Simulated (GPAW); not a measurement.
H2W4S9, 15 atoms in the cell. The cell holds a slab with vacuum, 15 atoms: a = 6.316 Å, b = 6.316 Å, c = 23.157 Å, α = 90.00°, β = 90.00°, γ = 120.00°.  The cell isn't the ideal one: H2S (upright) over a hollow site of the (0 0 1) slab of WS2, cut from the database cell, not relaxed.

| Quantity | Value |
| --- | --- |
| Program | GPAW 26.7.0 |
| Task | single point |
| Functional | PBEsol |
| Potentials or basis | PAW data sets generated in the run's folder for this functional |
| Cutoff | 450 eV |
| Basis | pw |
| k mesh | 5 × 5 × 1 |
| Occupations | fermi-dirac, width 0.05 eV |
| Spin | no spin polarisation |
| Maxiter | 150 |
| Dipole layer | yes |

Potentials or basis: PAW data sets generated in the run's folder for this functional, pw.

Run with:

```console
$ gpaw-setup -f PBEsol H S W
$ OMP_NUM_THREADS=1 python run.py
```

Hardware: 1 thread of Intel(R) Xeon(R) 6975P-C (Granite Rapids) (shared host).

Q: How long does it take, and how much memory?

A: Run time: 6 min on 1 thread of Intel(R) Xeon(R) 6975P-C (Granite Rapids), with other jobs on the host, peak memory 0.84 GiB. Counts: scf iterations 17, plane waves 17351, bands 95, k points 13.
